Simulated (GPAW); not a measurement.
# Mo2SeS3 (P3m1) in GPAW: settings compared

The runs below take Mo2SeS3 through band structure, with PBEsol, PBEsol+U.

All numbers are computed with GPAW 26.7.0; they aren't measurements. Logs are shortened: lines on timing, memory, paths and dates and some standing lists are left out, and cuts for length are marked. The log counts tension as positive stress, the text compression.

### 1 The crystal as given

The structure is trigonal, space group P3m1 (No. 156). Conventional cell: a = 3.217 Å, b = 3.217 Å, c = 13.092 Å, α = 90.00°, β = 90.00°, γ = 120.00°. Mo (site symmetry 3m) is surrounded by 3 S at 2.41 Å and 3 Se at 2.52 Å. Mo (site symmetry 3m) has 6 S at 2.41 Å as nearest neighbours. Se (site symmetry 3m) has 3 Mo at 2.52 Å as nearest neighbours. S (site symmetry 3m) is surrounded by 3 Mo at 2.41 Å. S (site symmetry 3m) is surrounded by 3 Mo at 2.41 Å. Around S (site symmetry 3m) lie 3 Mo at 2.41 Å.

The cell comes from a database or a generator and needn't be the stable form of this composition.

### 2 Band structure, PBEsol

run.py

```python
from ase import Atoms
from ase.dft.bandgap import bandgap
from ase.io import write
from ase.units import GPa
from gpaw import GPAW, PW, setup_paths

setup_paths.insert(0, '.')

atoms = Atoms(['Mo', 'Mo', 'Se', 'S', 'S', 'S'],
              cell=[[3.2172830351, 0.0, 0.0],
                    [-1.6086415176, 2.7862488396, 0.0],
                    [0.0, 0.0, 13.09156565]],
              scaled_positions=[[0.0, 0.0, 0.25673034],
                                [0.3333333333, 0.6666666667, 0.74771524],
                                [0.3333333333, 0.6666666667, 0.12666645],
                                [0.3333333333, 0.6666666667, 0.37352606],
                                [0.0, 0.0, 0.62991674],
                                [0.0, 0.0, 0.86544516]],
              pbc=True)

calc = GPAW(mode=PW(600),
            xc='PBEsol',
            kpts={'size': (7, 7, 2), 'gamma': True},
            occupations={'name': 'fermi-dirac', 'width': 0.05},
            nbands=46,
            convergence={'density': 1e-05, 'energy': 1e-05},
            maxiter=150,
            txt='gpaw.txt')
atoms.calc = calc
energy = atoms.get_potential_energy()
forces = atoms.get_forces()
stress = atoms.get_stress()
calc.write('gs.gpw')
write('result.traj', atoms)
print(f'Energy: {energy:.6f} eV')
print('Forces (eV/A):')
print(forces.round(4))
print('Stress (GPa):', (stress / GPa).round(3))
print('Fermi level:', round(calc.get_fermi_level(), 4), 'eV')
print(f'Gap: {bandgap(calc)[0]:.4f} eV, direct: {bandgap(calc, direct=True)[0]:.4f} eV')

path = atoms.cell.bandpath('GMKGALHA,LM,KH', npoints=80, eps=1e-4)
bs_calc = calc.fixed_density(kpts=path, symmetry='off', nbands=70,
                             convergence={'bands': 'CBM+6.0', 'eigenstates': 1e-6}, txt='bands.txt')
bs = bs_calc.band_structure()
bs.write('bs.json')
print(f'Gap on the path: {bandgap(bs_calc)[0]:.4f} eV')
```

Potentials or basis: PAW data sets generated in the run's folder for this functional, pw.

Run with:

```sh
> gpaw-setup -f PBEsol Mo S Se
> OMP_NUM_THREADS=1 python run.py
```

gpaw.txt:

```text
__  _  _
 | _ |_)|_||  |
 |__||  | ||/\| - 26.7.0

Input parameters:
  mode=PW(ecut=600.0),
  convergence={'density': 1e-05, 'energy': 1e-05},
  kpts=MonkhorstPack(size=(7, 7, 2), gamma=True),
  maxiter=150,
  nbands=46,
  occupations=Occupations(name='fermi-dirac', width=0.05),
  xc=XC(name='PBEsol')

Diagonalizing LCAO Hamiltonian
Converting LCAO to pw mode

       S
         Mo

       S

         S

       Mo
         Se

Atoms  # Å, Bohr magnetons
|   | symbol |         x |        y |         z |    initial magnetic moments |
|---|--------|-----------|----------|-----------|-----------------------------|
| 0 |     Mo |  0.000000 | 0.000000 |  3.361002 | ( 0.0000,  0.0000,  0.0000) |
| 1 |     Mo | -0.000000 | 1.857499 |  9.788763 | ( 0.0000,  0.0000,  0.0000) |
| 2 |     Se | -0.000000 | 1.857499 |  1.658262 | ( 0.0000,  0.0000,  0.0000) |
| 3 |      S | -0.000000 | 1.857499 |  4.890041 | ( 0.0000,  0.0000,  0.0000) |
| 4 |      S |  0.000000 | 0.000000 |  8.246596 | ( 0.0000,  0.0000,  0.0000) |
| 5 |      S |  0.000000 | 0.000000 | 11.330032 | ( 0.0000,  0.0000,  0.0000) |

Unit cell  # Å
| periodic |         x |        y |         z |   lengths |     angles |
|----------|-----------|----------|-----------|-----------|------------|
|      yes |  3.217283 | 0.000000 |  0.000000 |  3.217283 |  90.000000 |
|      yes | -1.608642 | 2.786249 |  0.000000 |  3.217283 |  90.000000 |
|      yes |  0.000000 | 0.000000 | 13.091566 | 13.091566 | 120.000000 |

Number of symmetries: 6
Symmetry operations  # r_c * U_cc + t_c -> r_c
|   | kind |            matrix            |
|---|------|------------------------------|
| 0 |  σ   |  1, 1, 0,  0,-1, 0,  0, 0, 1 |
| 1 |  E   |  1, 0, 0,  0, 1, 0,  0, 0, 1 |
| 2 |  C3  |  0, 1, 0, -1,-1, 0,  0, 0, 1 |
| 3 |  σ   |  0,-1, 0, -1, 0, 0,  0, 0, 1 |
| 4 |  σ   | -1, 0, 0,  1, 1, 0,  0, 0, 1 |
| 5 |  C3  | -1,-1, 0,  1, 0, 0,  0, 0, 1 |

BZ-sampling:
  Number of BZ points: 98
  Number of IBZ points: 16

  Monkhorst-Pack size: [7, 7, 2]
  Monkhorst-Pack shift: [0.0, 0.0, 0.25]

K-points  # in reciprocal-cell coordinates
|     |                                coordinates |     weight |
|-----|--------------------------------------------|------------|
|   0 | (  0.00000000,   0.00000000,   0.00000000) | 0.01020408 |
|   1 | (  0.00000000,   0.00000000,   0.50000000) | 0.01020408 |
|   2 | (  0.14285714,   0.00000000,   0.00000000) | 0.06122449 |
|   3 | (  0.14285714,   0.00000000,   0.50000000) | 0.06122449 |
|   4 | (  0.28571429,  -0.14285714,   0.00000000) | 0.06122449 |
|   5 | (  0.28571429,  -0.14285714,   0.50000000) | 0.06122449 |
|   6 | (  0.28571429,   0.00000000,   0.00000000) | 0.06122449 |
|   7 | (  0.28571429,   0.00000000,   0.50000000) | 0.06122449 |
|   8 | (  0.42857143,  -0.14285714,   0.00000000) | 0.12244898 |
|   9 | (  0.42857143,  -0.14285714,   0.50000000) | 0.12244898 |
| ... |                                            |            |
|  15 | (  0.42857143,   0.42857143,   0.50000000) | 0.06122449 |

Plane wave coefficients: 3952
Cutoff: 600.0 eV

Spin-components: 1 (collinear spins)
Bands:           46
Projectors:      32
Spin-degeneracy: 2
Datatype:        complex128

Parallelization:
  kpt:    1
  domain: 1
  band:   1

Density:
  Valence electrons: 52.0
  Components: 1
  Grid points: [20 20 75]
  Charge: 0.0  # |e|

Potential:
  Grid points: [20 20 75]

species:
  Mo:
    name:    Molybdenum
    Z:       42.0
    valence: 14
    core:    28
    charge:  0.0  # [|e|]
    compensation charges:
      type: gauss
      rc: 0.38  # [Å]
      lmax: 2
    cutoffs:
      filter: 2.16  # [Å]
      core: 1.42  # [Å]
    projectors
    | kind |    occ | energy [eV] | rcut [Å] |
    |------|--------|-------------|----------|
    |   4s |  2.000 |     -64.262 |    1.238 |
    |   5s |  1.000 |      -4.116 |    1.238 |
    |   4p |  6.000 |     -38.461 |    1.296 |
    |   5p |  0.000 |      -1.012 |    1.296 |
    |   4d |  5.000 |      -3.770 |    1.296 |
    |    d |        |      23.442 |    1.296 |

    Using partial waves for Mo as LCAO basis

  Se:
    name:    Selenium
    Z:       34.0
    valence: 6
    core:    28
    charge:  0.0  # [|e|]
    compensation charges:
      type: gauss
      rc: 0.27  # [Å]
      lmax: 2
    cutoffs:
      filter: 1.77  # [Å]
      core: 2.67  # [Å]
    projectors
    | kind |    occ | energy [eV] | rcut [Å] |
    |------|--------|-------------|----------|
    |   4s |  2.000 |     -17.281 |    0.847 |
    |   4p |  4.000 |      -6.511 |    1.005 |
    |    s |        |       9.930 |    0.847 |
    |    p |        |      20.700 |    1.005 |
    |    d |        |       0.000 |    0.847 |

    Using partial waves for Se as LCAO basis

  S:
    name:    Sulfur
    Z:       16.0
    valence: 6
    core:    10
    charge:  0.0  # [|e|]
    compensation charges:
      type: gauss
      rc: 0.24  # [Å]
      lmax: 2
    cutoffs:
      filter: 1.77  # [Å]
      core: 1.66  # [Å]
    projectors
    | kind |    occ | energy [eV] | rcut [Å] |
    |------|--------|-------------|----------|
    |   3s |  2.000 |     -17.192 |    0.974 |
    |   3p |  4.000 |      -6.978 |    0.979 |
    |    s |        |      10.020 |    0.974 |
    |    p |        |      20.234 |    0.979 |
    |    d |        |       0.000 |    0.900 |

    Using partial waves for S as LCAO basis

Reference energy: -318728.352063  # eV

eigensolver:
  PPCG
  Converge bands: occupied
  niter=2

density mixing:
  MSR1-Mixer
  Pratt-step length: 0.05
  Maximum mixing coefficient: 0.75
  Old densities: 10
  SVD Regularization: 0.005
  Good broyden scale: 1.0
  Trust region scale: 1.0
  Backstep threshold: 4.0
  History deletion threshold: 6.0
  Fourier metric: weight=20.0, sigma=0.015

occupation numbers:
  Fermi-Dirac:
    width: 0.0500  # eV

poisson solver:
  ecut: 4800.0  # eV

xc functional:
  name: PBEsol with 2 nearest neighbor stencil

convergence criteria:
- Maximum integral of absolute [dens]ity change: 1e-05 electrons / valence electron
- Maximum [total energy] change in last 3 cyles: 1e-05 eV / valence electron
- Maximum integral of absolute [eigenst]ate change: 4e-08 eV^2 / valence electron
maximum number of iterations: 150

SCF iterations
|iter     | |      energy | eigst |  dens |
|---------|-|-------------|-------|-------|
|iter:   1| |  -49.289173 | +0.55 |       |
|iter:   2| |  -48.516374 | -1.17 | -1.00 |
|iter:   3| |  -46.679912 | -1.16 | -1.07 |
|iter:   4| |  -46.713939 | -1.75 | -1.44 |
|iter:   5| |  -46.500881 | -2.34 | -1.61 |
|iter:   6| |  -46.501227 | -2.76 | -1.83 |
|iter:   7| |  -46.475714 | -3.11 | -1.97 |
|iter:   8| |  -46.470674 | -3.61 | -2.32 |
|iter:   9| |  -46.470154 | -4.43 | -2.85 |
|iter:  10| |  -46.470137 | -5.58 | -3.25 |
|iter:  11| |  -46.470137c| -6.45 | -3.73 |
|iter:  12| |  -46.470137c| -7.59c| -4.43 |
|iter:  13| |  -46.470137c| -8.33c| -5.05c|

Converged in 13 steps
Energy contributions relative to reference atoms: (reference = -318728.352063)

Energy contributions:
  Kinetic:          -7.461830
  Coulomb:          -5.603158
  Zero:             -0.297375
  External:          0.000000
  Xc:              -33.107773
  Entropy:          -0.000002
  Spinorbit:         0.000000
  ----------------------------
  Free energy:     -46.470138
  Extrapolated:    -46.470137

dipole moment: (-23.172203, -24.377871, -0.509462)  # |e|*Ang

Fermi level: 7.734
Eigenvalues  # (at kpt = [0.000, 0.000, 0.000])
| band index |      eig [eV] | occ [0-2] |
|------------|---------------|-----------|
|          0 |       -54.270 |     2.000 |
|        ... |               |           |
|         18 |         4.456 |     2.000 |
|         19 |         4.987 |     2.000 |
|         20 |         4.987 |     2.000 |
|         21 |         5.745 |     2.000 |
|         22 |         5.745 |     2.000 |
|         23 |         5.837 |     2.000 |
|         24 |         6.421 |     2.000 |
|         25 |         7.272 |     2.000 |
|         26 |         9.255 |     0.000 |
|         27 |         9.255 |     0.000 |
|         28 |         9.565 |     0.000 |
|         29 |         9.565 |     0.000 |
|         30 |         9.774 |     0.000 |
|         31 |         9.774 |     0.000 |
|         32 |        10.144 |     0.000 |
|         33 |        10.144 |     0.000 |
|        ... |               |           |
|         45 |        19.677 |     0.000 |

Gap: 1.054 eV
Transition (v -> c):
  (s=0, k=0, n=25, [0.00, 0.00, 0.00]) -> (s=0, k=12, n=26, [0.43, 0.29, 0.00])
Direct/indirect transitions are different
Direct gap: 1.632 eV
Transition at: (s=0, k=12, n=25, [0.43, 0.29, 0.00])

Forces  # eV/Ang
|        x |        y |        z |
|----------|----------|----------|
| -0.00000 |  0.00000 |  0.02955 |  # Mo   0
|  0.00000 |  0.00000 |  0.01013 |  # Mo   1
|  0.00000 |  0.00000 |  0.12219 |  # Se   2
| -0.00000 | -0.00000 | -0.15636 |  # S    3
| -0.00000 |  0.00000 |  0.12841 |  # S    4
|  0.00000 | -0.00000 | -0.13373 |  # S    5

Stress tensor  # eV/Ang^3
|         x |         y |         z |
|-----------|-----------|-----------|
|  0.024924 |  0.000000 | -0.000000 |
|  0.000000 |  0.024924 |  0.000000 |
| -0.000000 | -0.000000 |  0.010896 |

# Writing to gs.gpw (mode='')
```

Run time: 4.3 min. Hardware: 1 thread of Arm Neoverse V2, shared host; peak memory 0.74 GiB.

Results:

```
Free energy             : -46.4701 eV
Pressure                : -3.2 GPa
Largest force           : 0.156 eV/Å
Band gap on the k mesh  : 1.05 eV, indirect (least direct gap 1.63 eV)
Band gap along the path : 0.78 eV, indirect (least direct gap 1.17 eV)
```

Forces in eV/Å, atoms in the order of the input:
```
Mo   0.000  0.000  0.030
Mo   0.000  0.000  0.010
Se   0.000  0.000  0.122
S    0.000  0.000 -0.156
S    0.000  0.000  0.128
S    0.000  0.000 -0.134
```

Levels at the corners of the path, in eV from the valence-band top:
```
point  band 23  band 24  band 25  band 26  band 27  band 28  band 29  band 30
    Γ    -1.53    -1.44    -0.85     0.00     1.98     1.98     2.29     2.29
    M    -1.78    -1.33    -1.07    -1.05     1.39     1.78     1.89     2.20
    K    -2.63    -2.46    -0.76    -0.39     0.78     1.26     2.06     2.73
    Γ    -1.53    -1.44    -0.85     0.00     1.98     1.98     2.29     2.29
    A    -1.53    -1.53    -0.39    -0.14     1.98     1.98     2.29     2.29
    L    -1.78    -1.32    -1.07    -1.05     1.39     1.78     1.92     2.19
    H    -2.72    -2.51    -0.76    -0.40     0.78     1.26     2.36     2.39
    A    -1.53    -1.53    -0.39    -0.14     1.98     1.98     2.29     2.29
    L    -1.78    -1.32    -1.07    -1.05     1.39     1.78     1.92     2.19
    M    -1.78    -1.33    -1.07    -1.05     1.39     1.78     1.89     2.20
    K    -2.63    -2.46    -0.76    -0.39     0.78     1.26     2.06     2.73
    H    -2.72    -2.51    -0.76    -0.40     0.78     1.26     2.36     2.39
```

Caveat: the mesh misses the band edges, which the band path finds closer together; this functional lacks dispersion, which binds the layers, so the pressure and a relaxed spacing across them are unreliable. A hybrid or GW would open this gap; PBEsol tends to underestimate it.

(Part 1 of 3 ends here.)
